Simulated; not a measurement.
CrB4, 5 atoms in the cell. The structure is orthorhombic, space group Immm (No. 71). Conventional cell: a = 2.872 Å, b = 4.748 Å, c = 5.486 Å, α = 90.00°, β = 90.00°, γ = 90.00°. Around Cr (site symmetry mmm) lie 12 B at 2.10 to 2.22 Å. B (site symmetry m) is surrounded by 4 B at 1.71 to 1.85 Å. 

* Program: an electronic-structure code
* Task: single point
* Functional: PBEsol
* Potentials or basis: built-in PAW
* Cutoff: 420 eV (not typed: the program's choice for these potentials)
* k mesh: 11 × 11 × 11
* Occupations: fermi-dirac, width 0.05 eV
* Spin: collinear spin, ferromagnetic start
* Starting moments: [3.0, 0.0, 0.0, 0.0, 0.0] μB

Potentials or basis: built-in PAW.

Command:

```console
$ dft run input.yaml --threads 2 --pin off --max-ram 5632MiB --backend cpu --events-out ev --progress --plain --runs-dir out
```

Hardware: 2 threads of Intel(R) Xeon(R) Platinum 8488C (Sapphire Rapids), on a shared host.

Question: How long does it take, and how much memory?

Answer: Run time: 19 s on 2 threads of Intel(R) Xeon(R) Platinum 8488C (Sapphire Rapids), with other jobs on the host, peak memory 0.56 GiB. Counts: scf iterations 12, plane waves 747, k points 216, bands 20.
